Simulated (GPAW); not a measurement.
Zr2AlSi:

```
Zr Si Al
1.0
     3.84949    0.00000    0.00000
     0.00000    1.92723    5.09051
     0.00000   -1.92723    5.09051
Zr Si Al
2 1 1
Direct
  0.50000 0.85629 0.85629
  0.00000 0.14342 0.14342
  0.50000 0.57973 0.57973
  0.00000 0.42056 0.42056
```

The cell comes from a database or a generator and needn't be the stable form of this composition.

- Program: GPAW 26.7.0
- Task: relaxation of cell and atoms
- Functional: PBEsol
- Dispersion: D3(BJ)+ATM
- Potentials or basis: PAW data sets generated in the run's folder for this functional
- Cutoff: 600 eV
- Basis: pw
- k mesh: 5 × 5 × 5
- Occupations: fermi-dirac, width 0.05 eV
- Spin: no spin polarisation

At the start: pressure -7.0 GPa; volume 18.88 Å³/atom.

How do energy, volume and symmetry change on relaxing?

Over 12 steps the energy falls by 27.5 meV/atom and the volume is 17.80 Å³/atom (-5.7 %); space group Amm2 (No. 38, to 0.05 Å).

Step by step:
```tsv
step	energy change (eV)	largest force (eV/Å)	pressure (GPa)	volume (Å³)
1	0.0000	0.1026	-6.98	75.53
2	-0.0272	0.1039	-5.99	74.87
3	-0.0974	0.0936	0.61	71.10
4	-0.0987	0.0858	0.18	71.31
5	-0.1016	0.0607	-0.40	71.57
6	-0.1061	0.0528	-0.87	71.75
7	-0.1088	0.0537	-0.71	71.61
8	-0.1096	0.0456	-0.23	71.34
9	-0.1097	0.0312	0.01	71.22
10	-0.1097	0.0176	0.07	71.19
11	-0.1098	0.0080	0.07	71.20
12	-0.1098	0.0150	0.03	71.22
```

Final structure:
```xyz
4
Lattice="3.8148 0.0000 0.0000 0.0000 1.8533 5.0365 0.0000 -1.8533 5.0365" Properties=species:S:1:pos:R:3 pbc="T T T"
Zr    1.9074    0.0000    8.5904
Zr    0.0000    0.0000    1.4802
Si    1.9074    0.0000    5.8215
Al    0.0000    0.0000    4.2539
```

Caveat: the real-space grid changes only in steps as the cell moves; pairwise dispersion overbinds metals, which lowers pressure and volume.

Cost: the GPAW run behind this (4 atoms in its input) needed 10 min (wall time) on one thread of Arm Neoverse V1. The host was shared with other jobs.
